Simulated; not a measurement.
The system is Mn.

```
Mn
1.0
     2.48365    0.00000    0.00000
    -1.24182    2.15090    0.00000
     0.00000    0.00000    4.02620
Mn
2
Direct
  0.33333 0.66667 0.25000
  0.66667 0.33333 0.75000
```

This isn't the form of Mn at room conditions, which is a 58-atom cubic cell.

Program: an electronic-structure code. Alike in all runs: task single point; level PBEsol; potentials or basis built-in PAW; cell as given; k mesh 10 × 10 × 6; cutoff (eV) 420; smearing fermi-dirac 0.05 eV.

Q: Order these runs on this cell by their pressure, lowest first.
A. spin collinear, ferromagnetic start; fixed moment (μB) 12.0
B. spin collinear, program default start; fixed moment (μB) 0.0
C. spin collinear, ferromagnetic start; fixed moment (μB) 10.0
D. spin collinear, ferromagnetic start; fixed moment (μB) 6.0
E. spin collinear, ferromagnetic start; fixed moment (μB) 2.0

A: B (-11.6 GPa), E (-4.3 GPa), D (48.3 GPa), C (164.5 GPa), A (269.9 GPa).

Caveats: the total moment is fixed, so each spin has its own Fermi level; the PAW data sets come from PBE, with cores solved anew for the run's functional, which leaves a small shift of forces and pressure; the thresholds are loose for stress; the pressure on the cell as given is tens of GPa (some runs).

Time and hardware: 5 timed runs behind this (PBEsol single point; inputs of 2 atoms) needed 1.1 to 3 s of wall time each (median 2.5 s), on 2 threads of Arm Neoverse V1. Launch command: `dft run input.yaml --threads 2 --pin off --max-ram 5632MiB --backend cpu --events-out ev --progress --plain --runs-dir out`. The hosts were shared, so the times are rough. The program was a development build.
